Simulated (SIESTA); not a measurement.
# TiRh under changes of volume

One of the cells (15.116 Å³/atom); the others are scaled copies at fixed shape and fractional positions:

```xyz
2
Lattice="3.1152 0.0000 0.0000 0.0000 3.1152 0.0000 0.0000 0.0000 3.1152" Properties=species:S:1:pos:R:3 pbc="T T T"
Rh    0.0000    0.0000    0.0000
Ti    1.5576    1.5576    1.5576
```

The cell comes from a database or a generator and needn't be the stable form of this composition.

```yaml
Program: SIESTA 5.4.2
Functional: PBEsol
Potentials_or_basis: PseudoDojo 0.4 standard (PBEsol files)
Basis: DZP (energy shift 0.003 Ry; two zetas on semicore shells)
Grid_cutoff: 800 Ry
Energy_shift: 0.003 Ry
k_mesh: 9 × 9 × 9
Occupations: fermi-dirac, width 0.05 eV
Spin: no spin polarisation
```

```csv
volume (Å³/atom),energy over the lowest point (meV/atom),pressure (GPa)
14.209,5.74,5.5
14.511,0.00,0.7
14.813,2.83,-3.5
15.116,13.21,-7.3
15.418,30.27,-10.7
15.720,?,?
16.023,81.76,-16.3
```

Question: What does the run at 15.720 Å³/atom give?

Answer: Energy over the lowest point 53.43 meV/atom; pressure -13.6 GPa.

Worked out: A Birch-Murnaghan fit of order 3 (a polynomial in V^(-2/3)) to the other rows has its minimum at 14.56 Å³/atom with B0 = V·E''(V) = 213 GPa and B' = 4.7. It gives 53.32 meV/atom at 15.720 Å³/atom, against the run's 53.43, and -dE/dV = -13.7 GPa, against -13.6.

Energies are extrapolated to zero smearing.

Caveats: the basis of atomic orbitals isn't converged, which shifts pressures, moduli and gaps.

Cost: 7 timed runs behind this (PBEsol single point; inputs of 2 atoms) needed 85 s to 1.8 min of wall time each (median 1.7 min), on one thread of Arm Neoverse V1. Launch command of the longest: `siesta < TiRh.fdf > TiRh.out 2>&1`. The hosts were shared with other jobs.
